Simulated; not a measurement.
Runs of the program on Ba. It takes space group P6/mmm (No. 191, hexagonal). The conventional cell has a = 4.312 Å, b = 4.312 Å, c = 3.913 Å, α = 90.00°, β = 90.00°, γ = 120.00°. Ba (site symmetry 6/mmm) has 8 Ba at 3.91 to 4.31 Å as nearest neighbours. This isn't the form of Ba at room conditions, which is bcc.

| level | gap on the mesh (eV) | pressure (GPa) | relaxed volume (Å³/atom) |
| --- | --- | --- | --- |
| PBEsol+D4 | none | 0.0 | 53.50 |
| PBEsol+D3(BJ) | none | 0.0 | 50.06 |
| PBEsol+D3(BJ)-ATM | none | 0.0 | (a) |
| PBEsol | none | 0.0 | 55.59 |

Alike in all rows: task relaxation of cell and atoms; potentials or basis built-in PAW; no spin polarisation; cell relaxed; k mesh 7 × 7 × 7; cutoff (eV) 420; smearing fermi-dirac 0.05 eV.

**Question.** Fill in the values left out.

**Answer.** (a) 50.32.

Caveats: the plane-wave basis is chosen anew once the cell has moved, so the energies of steps on either side of that aren't comparable; the PAW data sets come from PBE, with cores solved anew for the run's functional, which leaves a small shift of forces and pressure; the volume moved by over 15 % (some runs); pairwise dispersion overbinds metals, which lowers pressure and volume (some runs).

A k mesh can miss the band edges, and the runs leave out spin-orbit coupling on Ba.

A gap of «none» marks a metal or a gap under the smearing width.

Time and hardware: 4 timed runs behind this took 4.3 to 5.4 s of wall time each, on 2 threads of Arm Neoverse V1. For example: PBEsol+D4 cell relaxation, 4.3 s; PBEsol cell relaxation, 4.5 s; PBEsol+D3(BJ) cell relaxation, 5 s. The times give a sense of scale, and aren't a controlled comparison. The hosts were shared with other jobs. The program was a development build.
